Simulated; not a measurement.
CrB: input and output of an SCF run

CrB is taken in the coordinates of a database entry, unrelaxed (space group Cmcm), 4 atoms in the cell. Forces or pressure are large there, so the entry is far from the computed equilibrium and may be faulty or of a sample under other conditions. Source: COD entry 2310092; the sample's temperature and pressure aren't taken into account, and it need not be the stable phase.

Computed with DFT, PBE, PAW, plane waves, scalar-relativistic.

Input file:

```yaml
crystal:
  lattice:
    - [1.48, -3.905, 0.0]
    - [1.48, 3.905, 0.0]
    - [0.0, 0.0, 2.94]
  atoms:
    - { symbol: B, position: [0.55, 0.45, 0.75] }
    - { symbol: B, position: [0.45, 0.55, 0.25] }
    - { symbol: Cr, position: [0.854, 0.146, 0.75], spin: 3.0 }
    - { symbol: Cr, position: [0.146, 0.854, 0.25], spin: 3.0 }
magnetization:
  spin_polarized: true
hamiltonian:
  xc: pbe
  pseudopotentials: { kind: paw }
basis:
  ecutwfc: 420
kpoints:
  mp_grid: { grid: [8, 8, 8] }
scf:
  occupations: { method: fermi_dirac, width: 0.1 }
  lower_state_search: "off"
output:
  forces: true
  stress: true
```

Output (shortened):

```
Pseudopotentials: kind: paw
Pseudopotential: B, paw, valence charge 3, recommended cutoff 420 eV (normal), B.paw
Pseudopotential: Cr, paw, valence charge 14, recommended cutoff 420 eV (normal), Cr.paw
Functional definition: PBE
Crystal: 4 atoms, lattice volume = 33.983 Å³
Basis set: ecut = 420 eV, 633 PW (Γ), exchange–correlation on 60×60×40 points (8 copies of the dense FFT grid, shifted against one another)
Bands: 24, of which v1, the nominal top of the filled ones, is band 17 counted from 1 (16 counted from 0)
Symmetry: 8 space group operations
Space group: Cmcm (ITA 63), of the structure as read, at distance tolerance 3.2e-5 Å
Magnetic group: BNS 63.457 (UNI 555), of the structure as read, at distance tolerance 3.2e-5 Å
k-points: 105 of 512
Non-local potential: B, projectors of the file, l = 0: 2, l = 1: 2, l = 2: 1
Non-local potential: Cr, projectors of the file, l = 0: 3, l = 1: 2, l = 2: 3, l = 3: 1
Initial density: superposition of atomic densities (chi_scale 0.1, normalization cell)
Starting moments: Σ|m| = 6 μB on 2 of 4 sites
Initial wavefunctions: pseudopotential atomic-orbital guess
Functional: x = pbe(κ = 0.804, μ = 0.2195149727645171), c = pbe(β = 0.06672455060314922)
SCF iter   1: F=—  HF=-7077.267619 eV  |F-HF|=—  |Δ(HF+E_count)|=         —  Δρ=2.75e-1 (↑2.75e-1 ↓8.99e-2)  dr2=4.43e1  dr2_m=5.06e0  M=1.930 μB ∫|m|=2.176 μB  β_m=0.30  ethr=3.10e-3  ⟨swp⟩=4.9  Hψ=18547  notcnv=0
preconditioner: auto → Kerker (q_TF=auto, 2.729 Å⁻¹)  [metal: Δε(μ)=0.008 eV  Ē_g=9.263 eV  σ=0.100 eV  W_gap=0.02  n_scr=12 (ndim 8)  ℏωp=27.0 eV  f_vac=0.000  D(μ)=2.08/eV (n_scr^D=26)]
spin=Collinear: Kerker preconditioning applied to the charge; magnetization (m = ρ↑ − ρ↓) channel mixes plain (no charge-response kernel on spin).
SCF iter   2: F=—  HF=-7069.645203 eV  |F-HF|=—  |Δ(HF+E_count)|=    7.62e0  Δρ=1.49e-1 (↑1.49e-1 ↓7.14e-2)  dr2=8.04e0  dr2_m=3.06e0  M=2.402 μB ∫|m|=2.779 μB  β_m=0.30  ethr=3.10e-3  ⟨swp⟩=3.0  Hψ=12792  notcnv=0  defer=90
Mixer restart at iter 2: flushing history
spin-set hold released at iteration 2 (the charge has settled, or the pull on large starting moments outlasts its swing): the magnetisation degrees of freedom join the quasi-Newton model from the next iteration; the mixer history was flushed
SCF iter   3: F=—  HF=-7068.845647 eV  |F-HF|=—  |Δ(HF+E_count)|=   8.00e-1  Δρ=8.95e-2 (↑8.95e-2 ↓6.42e-2)  dr2=2.03e0  dr2_m=1.59e0  M=2.277 μB ∫|m|=2.657 μB  β_m=0.53  ethr=3.10e-3  ⟨swp⟩=2.3  Hψ=8958  notcnv=0  defer=55
SCF iter   4: F=—  HF=-7068.923187 eV  |F-HF|=—  |Δ(HF+E_count)|=   7.75e-2  Δρ=4.91e-2 (↑4.91e-2 ↓3.45e-2)  dr2=2.26e-1  dr2_m=5.21e-1  M=1.606 μB ∫|m|=1.927 μB  β_m=0.66  ethr=3.10e-3  ⟨swp⟩=2.3  Hψ=8716  notcnv=0  defer=49
SCF iter   5: F=—  HF=-7069.150731 eV  |F-HF|=—  |Δ(HF+E_count)|=   2.28e-1  Δρ=2.53e-2 (↑1.29e-2 ↓2.53e-2)  dr2=9.48e-2  dr2_m=1.09e-1  M=0.897 μB ∫|m|=1.128 μB  β_m=0.83  ethr=6.65e-4  ⟨swp⟩=2.7  Hψ=9693  notcnv=0  defer=1
SCF iter   6: F=—  HF=-7069.226591 eV  |F-HF|=—  |Δ(HF+E_count)|=   7.59e-2  Δρ=1.36e-2 (↑1.06e-2 ↓1.36e-2)  dr2=1.31e-1  dr2_m=4.66e-3  M=-0.056 μB ∫|m|=0.068 μB  β_m=0.91  ethr=2.79e-4  ⟨swp⟩=2.5  Hψ=9059  notcnv=0
SCF iter   7: F=—  HF=-7069.219036 eV  |F-HF|=—  |Δ(HF+E_count)|=   7.56e-3  Δρ=6.82e-3 (↑6.82e-3 ↓1.76e-3)  dr2=1.02e-2  dr2_m=4.49e-3  M=0.160 μB ∫|m|=0.202 μB  β_m=0.96  ethr=2.79e-4  ⟨swp⟩=2.0  Hψ=7218  notcnv=0
SCF iter   8: F=—  HF=-7069.220372 eV  |F-HF|=—  |Δ(HF+E_count)|=   1.34e-3  Δρ=2.50e-3 (↑2.00e-3 ↓2.50e-3)  dr2=2.33e-4  dr2_m=1.53e-3  M=0.094 μB ∫|m|=0.116 μB  β_m=0.92  ethr=3.00e-5  ⟨swp⟩=2.6  Hψ=8341  notcnv=0
SCF iter   9: F=—  HF=-7069.221485 eV  |F-HF|=—  |Δ(HF+E_count)|=   1.11e-3  Δρ=7.02e-4 (↑2.39e-4 ↓7.02e-4)  dr2=2.31e-4  dr2_m=2.67e-5  M=0.012 μB ∫|m|=0.014 μB  β_m=0.96  ethr=6.87e-7  ⟨swp⟩=2.2  Hψ=9084  notcnv=0
SCF iter  10: F=—  HF=-7069.221470 eV  |F-HF|=—  |Δ(HF+E_count)|=   1.50e-5  Δρ=6.26e-5 (↑6.26e-5 ↓4.83e-5)  dr2=1.30e-6  dr2_m=5.30e-7  M=-0.001 μB ∫|m|=0.001 μB  β_m=0.98  ethr=6.79e-7  ⟨swp⟩=1.7  Hψ=6441  notcnv=0
SCF iter  11: F=—  HF=-7069.221467 eV  |F-HF|=—  |Δ(HF+E_count)|=   2.75e-6  Δρ=3.10e-5 (↑3.10e-5 ↓1.67e-5)  dr2=4.64e-7  dr2_m=5.02e-8  M=0.001 μB ∫|m|=0.001 μB  β_m=0.99  ethr=3.81e-9  ⟨swp⟩=2.0  Hψ=8727  notcnv=0
iter 12 did not close the SCF: its close was put off for a magnetic moment that had not settled (scf_convergence_deferred on its scf_iter line)
SCF iter  12: F=-7069.221467 eV  HF=-7069.221467 eV  |F-HF|=2.91e-8  |Δ(HF+E_count)|=   6.34e-9  Δρ=9.75e-6 (↑9.75e-6 ↓6.30e-6)  dr2=3.62e-8  dr2_m=9.25e-9  M=0.000 μB ∫|m|=0.000 μB  β_m=0.97  ethr=2.94e-10  ⟨swp⟩=2.2  Hψ=15849  notcnv=0
iter 13 did not close the SCF: its close was put off for a magnetic moment that had not settled (scf_convergence_deferred on its scf_iter line)
SCF iter  13: F=-7069.221467 eV  HF=-7069.221467 eV  |F-HF|=8.91e-10  |Δ(HF+E_count)|=   4.04e-9  Δρ=2.49e-6 (↑2.49e-6 ↓1.06e-6)  dr2=1.32e-9  dr2_m=7.92e-10  M=0.000 μB ∫|m|=0.000 μB  β_m=0.98  ethr=1.06e-10  ⟨swp⟩=1.5  Hψ=14900  notcnv=0
SCF iter  14: F=-7069.221467 eV  HF=-7069.221467 eV  |F-HF|=4.91e-10  |Δ(HF+E_count)|=   1.11e-9  Δρ=7.40e-7 (↑5.97e-7 ↓7.40e-7)  dr2=5.03e-10  dr2_m=9.98e-12  M=0.000 μB ∫|m|=0.000 μB  ethr=3.89e-12  ⟨swp⟩=1.0  Hψ=14632  notcnv=0
WARN: the starting moments were not kept: the SCF closed with an absolute magnetisation of 8.3e-6 μB, where they sum to 6 μB in size (2 sites). That is at most 0.1 of that sum. Measured as dr2_m measures the in/out step, that magnetisation stands 2.6e-11 eV from none, at or under the dr2_threshold of 1.0e-7 eV: it is no larger than a step whose dr2_m would equal this threshold. The system may hold no moment; this SCF shows only that its start led to no more than that. [...]
SCF 1 converged in 14 iterations: F = -7069.221467 eV  dr2 = 5.03e-10
  greatest PAW one-centre occupation: 1.000 electrons in one spin orbital (limit 2), on the Cr atom at site 3 (counted from 0), in its partial waves of l = 0
SCF converged after 14 iterations
Magnetization: 0.0000 μB (17.0000 up, 17.0000 down)
Absolute magnetization: 0.0000 μB (∫|ρ↑−ρ↓|, with the PAW one-centre terms)
Spin contamination: 0.0000 ħ² per cell (⟨S²⟩ above its minimum at these occupations)
Per-site moments (μB) at R_I (Å): [(-3.4792e-7, 0.6866), (-3.4792e-7, 0.6866), (2.7450e-6, 0.8783), (2.7450e-6, 0.8783)]
Free energy (F): -7069.221467 eV
Harris-Foulkes:  -7069.221467 eV  (|F-HF|=4.91e-10)
Internal energy: -7069.131697 eV  (E = F + TS)
E sigma→0 (E₀):  -7069.176582 eV
Entropy (-TS):   -0.089770 eV (-22.443 meV/atom)
Fermi energy:    17.839559 eV
--- Per-component energies (eV) ---
  E_band       = -281.006727
  E_kinetic    = 790.639684
  E_local      = -2663.301783  (includes V_loc(G=0)·N_el)
  E_nonlocal   = 178.740292
  E_hartree    = 1166.860818
  E_xc         = -347.459623
  E_vxc        = -437.812670  (∫ρ·V_xc dr)
  E_paw        = -2546.575360  (= ΣΔE_a)
  E_vpaw       = -482.993143  (= ΣTr[D̂ρ^β])
  E_aug_tail   = 0.000751  (compensation charges beyond the density's cutoff)
  E_ewald      = -3648.036476
  E_smearing   = -0.089770  (= −TS)
  E_closure    = -0.000000  (closes the sum)
  Σ components = -7069.221467   (vs F -7069.221467, Δ=0.00e0)
--- Forces (eV/Å), atoms counted from 1 ---
  atom   1  B      0.00000000    -2.18195879    -0.00000000
  atom   2  B      0.00000000     2.18195879     0.00000000
  atom   3  Cr     0.00000000     0.21687300     0.00000000
  atom   4  Cr     0.00000000    -0.21687300    -0.00000000
  max |Σ_I F_I| component: 2.78e-17 eV/Å
--- Stress (GPa, compression-positive) ---
       -5.949305       0.000000       0.000000
        0.000000       4.511369      -0.000000
        0.000000      -0.000000       1.011875
  P = ⅓ Tr σ = -0.1420 GPa (-1.420 kbar)
```

The program warns that the starting moments weren't kept.

The run took 6.4 s on 2 threads of x86-64 server CPU, with other jobs on the host, peak memory 0.45 GiB.
